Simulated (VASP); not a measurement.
# Te2Pd (Merenskyite) (P-3m1) in VASP: notebook, part 2 of 2

VASP 6.6.1. Earlier steps stand in the parts before.

## 3. Relaxation of shape and atoms at fixed volume, PBE+D3(BJ)

Input file INCAR:

```
ALGO = Normal
EDIFF = 1E-7
EDIFFG = -0.01
ENCUT = 600
GGA = PE
IBRION = 2
ISIF = 4
ISMEAR = 1
IVDW = 12
LASPH = T
LCHARG = F
LREAL = F
LWAVE = F
NELM = 80
NSW = 40
PREC = Accurate
SIGMA = 0.1
```

Input file KPOINTS:

```
k-points
0
Gamma
  12 12 7
```

Input file POSCAR:

```
Te2Pd                                   
1.0
    4.0477359829      0.0000000000      0.0000000000
   -2.0238679914      3.5054421890     -0.0000000000
   -0.0000000000     -0.0000000000      5.0348225457
  Te              Pd            
     2     1
Direct
     0.3333333332999970    0.6666666667000030    0.2724303605802231
     0.6666666667000030    0.3333333332999970    0.7275696394197768
     0.0000000000000000    0.0000000000000000    0.0000000000000000
```

Potentials or basis: VASP PAW PBE potentials, release 64 (Te, Pd).

Launch:

```
$ cat potpaw_PBE.64/Te/POTCAR potpaw_PBE.64/Pd/POTCAR > POTCAR
$ mpirun -np 1 vasp_std > vasp.out
```

OUTCAR:

```text
EDIFF = 1E-7
   EDIFFG = -0.01
   ENCUT = 600
   GGA = PE
   IBRION = 2
   ISIF = 4
   ISMEAR = 1
   IVDW = 12
   LASPH = T
   LREAL = F
   NELM = 80
   NSW = 40
   PREC = Accurate
 IVDW          = 12

 ion  position               nearest neighbor table
   1  0.333  0.667  0.272-   3 2.71   3 2.71   3 2.71   2 3.27   2 3.27   2 3.27   2 3.60   2 3.60
                             2 3.60
   2  0.667  0.333  0.728-   3 2.71   3 2.71   3 2.71   1 3.27   1 3.27   1 3.27   1 3.60   1 3.60
                             1 3.60
   3  0.000  0.000  0.000-   1 2.71   2 2.71   1 2.71   2 2.71   2 2.71   1 2.71

  LATTYP: Found a hexagonal cell.
 ALAT       =     4.0477359829
 C/A-ratio  =     1.2438613998

  Lattice vectors:

 A1 = (   4.0477359829,   0.0000000000,   0.0000000000)
 A2 = (  -2.0238679914,   3.5054421890,   0.0000000000)
 A3 = (   0.0000000000,   0.0000000000,   5.0348225457)

Analysis of symmetry for initial positions (statically):
=====================================================================
 Subroutine PRICEL returns:
 Original cell was already a primitive cell.

 Routine SETGRP: Setting up the symmetry group for a
 hexagonal supercell.

 Subroutine GETGRP returns: Found 12 space group operations
 (whereof 12 operations were pure point group operations)
 out of a pool of 24 trial point group operations.

The static configuration has the point symmetry D_3d.

Analysis of symmetry for dynamics (positions and initial velocities):
=====================================================================
 Subroutine PRICEL returns:
 Original cell was already a primitive cell.

 Routine SETGRP: Setting up the symmetry group for a
 hexagonal supercell.

 Subroutine GETGRP returns: Found 12 space group operations
 (whereof 12 operations were pure point group operations)
 out of a pool of 24 trial point group operations.

The dynamic configuration has the point symmetry D_3d.

 Subroutine INISYM returns: Found 12 space group operations
 (whereof 12 operations are pure point group operations),
 and found     1 'primitive' translations

[... 136 lines left out ...]

 Free energy of the ion-electron system (eV)
  ---------------------------------------------------
  ext. energy  EPLUGINS =         0.00000000
  ---------------------------------------------------
  free energy    TOTEN  =       -12.45087036 eV

  energy without entropy =      -12.44911766  energy(sigma->0) =      -12.45028612

 E-fermi :   8.5339     XC(G=0): -10.6104

 val. band max:        8.5292574031   @ k =   0.0000   0.4167   0.4286
 cond. band min:       8.5391031841   @ k =   0.3333   0.1667   0.0000
 fundamental gap:      0.0098457809
 Fermi energy:         8.5338893434

 k-point     1 :       0.0000    0.0000    0.0000
  band No.  band energies     occupation
      1      -5.1044      2.00000
      2      -1.5211      2.00000
      3       2.4085      2.00000
      4       3.5406      2.00000
      5       3.5406      2.00000
      6       5.1951      2.00000
      7       5.1951      2.00000
      8       6.2099      2.00000
      9       8.4827      1.75266
     10       8.4827      1.75266
     11       9.0198     -0.00000
     12       9.0198     -0.00000
     13      10.4062     -0.00000
     14      11.6316      0.00000
[... 401 lines left out ...]
      2      -1.9397      2.00000
      3       2.8002      2.00000
      4       3.6237      2.00000
      5       4.0331      2.00000
      6       4.8009      2.00000
      7       5.1303      2.00000
      8       5.9021      2.00000
      9       6.7611      2.00000
     10       7.8379      2.00000
     11       9.0876     -0.00000
     12       9.2792     -0.00000
     13       9.9733     -0.00000
     14      12.8698      0.00000
     15      13.6952      0.00000

 [... further k-points ...]

------------------------ aborting loop because EDIFF is reached ----------------------------------------

 Edisp (eV)   -1.63626

 E8    (eV) :    -0.7436

  FORCE on cell =-STRESS in cart. coord.  units (eV):
  Direction    XX          YY          ZZ          XY          YZ          ZX
  --------------------------------------------------------------------------------------
  -------------------------------------------------------------------------------------
  Total       0.00155     0.00155     0.00272     0.00000     0.00000    -0.00000
  in kB       0.03480     0.03480     0.06101     0.00000     0.00000    -0.00000
  external pressure =        0.04 kB  Pullay stress =        0.00 kB

 VOLUME and BASIS-vectors are now :
 -----------------------------------------------------------------------------
  energy-cutoff  :      600.00
  volume of cell :       71.44
      direct lattice vectors                 reciprocal lattice vectors
     4.047735983  0.000000000  0.000000000     0.247051686  0.142635358  0.000000000
    -2.023867991  3.505442189  0.000000000     0.000000000  0.285270715  0.000000000
     0.000000000  0.000000000  5.034822546     0.000000000  0.000000000  0.198616732

 POSITION                                       TOTAL-FORCE (eV/Angst)
 -----------------------------------------------------------------------------------
     -0.00000      2.33696      1.37164        -0.000000     -0.000000     -0.004600
      2.02387      1.16848      3.66318         0.000000      0.000000      0.004600
      0.00000      0.00000      0.00000        -0.000000      0.000000      0.000000
 -----------------------------------------------------------------------------------
    total drift:                                0.000000     -0.000000      0.000000

  FREE ENERGIE OF THE ION-ELECTRON SYSTEM (eV)
  ---------------------------------------------------
  free  energy   TOTEN  =       -14.0871270453 eV

  energy  without entropy=      -14.0853743499  energy(sigma->0) =      -14.08654281

 reached required accuracy - stopping structural energy minimisation
```

Wall time 68 s (1 thread of Intel Xeon 6975P-C (Granite Rapids), shared host); peak memory 0.31 GiB.

What came out:

| Property | Result |
| --- | --- |
| Free energy | -14.0871 eV |
| Pressure after relaxing | 0.0 GPa |
| Largest force after relaxing | 0.005 eV/Å |
| Band gap on the k mesh | none (metal or under the smearing width) |
| Dispersion energy per atom | -0.545 eV |

Forces on the atoms (eV/Å):
```
Te   0.000  0.000 -0.005
Te   0.000  0.000  0.005
Pd   0.000  0.000  0.000
```

Final structure:
```yaml
crystal:
  lattice:
    - [4.04774, 0.00000, 0.00000]
    - [-2.02387, 3.50544, 0.00000]
    - [0.00000, 0.00000, 5.03482]
  atoms:
    - { symbol: Te, position: [0.33333, 0.66667, 0.27243] }
    - { symbol: Te, position: [0.66667, 0.33333, 0.72757] }
    - { symbol: Pd, position: [0.00000, 0.00000, 0.00000] }
```

Caveat: the relaxation stopped at its first step, so nothing moved; pairwise dispersion overbinds metals, which lowers pressure and volume. Spin-orbit coupling is left out, which matters for the levels of Te.
